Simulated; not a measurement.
**EuZn2P2 under changes of volume**

One of the cells (19.771 Å³/atom); the others are scaled copies at fixed shape and fractional positions:

```
Eu Zn P
1.0
     4.06419    0.00000    0.00000
    -2.03209    3.51969    0.00000
     0.00000    0.00000    6.91073
Eu Zn P
1 2 2
Direct
  0.00000 0.00000 0.00000
  0.33333 0.66667 0.63406
  0.66667 0.33333 0.36594
  0.33333 0.66667 0.27023
  0.66667 0.33333 0.72977
```

The cell is a database's computed one.

- Program: an electronic-structure code
- Functional: BLYP
- Potentials or basis: built-in PAW
- Cutoff: 420 eV (not typed: the program's choice for these potentials)
- k mesh: 8 × 8 × 4
- Occupations: fermi-dirac, width 0.05 eV
- Spin: collinear spin, ferromagnetic start
- Starting moments: [7.0, 0.0, 0.0, 0.0, 0.0] μB

| volume (Å³/atom) | energy over the lowest point (meV/atom) | pressure (GPa) | moment (μB per cell) | largest force (eV/Å) |
| --- | --- | --- | --- | --- |
| 18.585 | 81.00 | 10.8 | 6.99 | 0.468 |
| 18.980 | 57.01 | 8.7 | 6.99 | 0.399 |
| 19.376 | 37.83 | 6.9 | 6.99 | 0.336 |
| 19.771 | 22.96 | 5.2 | 6.99 | 0.279 |
| 20.167 | ? | ? | ? | ? |
| 20.562 | 4.41 | 2.4 | 6.97 | 0.178 |
| 20.957 | 0.00 | 1.2 | 6.97 | 0.135 |

Task: What does the run at 20.167 Å³/atom give?

Result: Energy over the lowest point 11.96 meV/atom; pressure 3.7 GPa; moment 6.98 μB per cell; largest force 0.226 eV/Å.

Worked out: A Birch-Murnaghan fit of order 3 (a polynomial in V^(-2/3)) to the other rows has its minimum at 21.40 Å³/atom, just outside them, with B0 = V·E''(V) = 54 GPa and B' = 4.8 at fixed shape and positions, which overstates the stiffness. It gives 11.94 meV/atom at 20.167 Å³/atom, against the run's 11.96, and -dE/dV = 3.7 GPa, against 3.7. A parabola through the other rows of the moment, of slope -0.0143 μB per Å³/atom there, gives 6.98 μB, against the run's 6.98.

Energies are extrapolated to zero smearing.

Caveats: a cell with one magnetic atom can't hold antiferromagnetic order, which such compounds often take; without U or exact exchange the f levels are misplaced, which can close gaps and shift moments and volumes; the PAW data sets come from PBE, with cores solved anew for the run's functional, which leaves a small shift of forces and pressure.

Time and hardware: 7 timed runs behind this (BLYP single point; inputs of 5 atoms) took 14 to 17 s of wall time each (median 15 s), on 2 threads of Arm Neoverse V1. Launch command: `dft run input.yaml --threads 2 --pin off --max-ram 5120MiB --backend cpu --events-out ev --progress --plain --runs-dir out`. The hosts were shared, and the program was a development build.
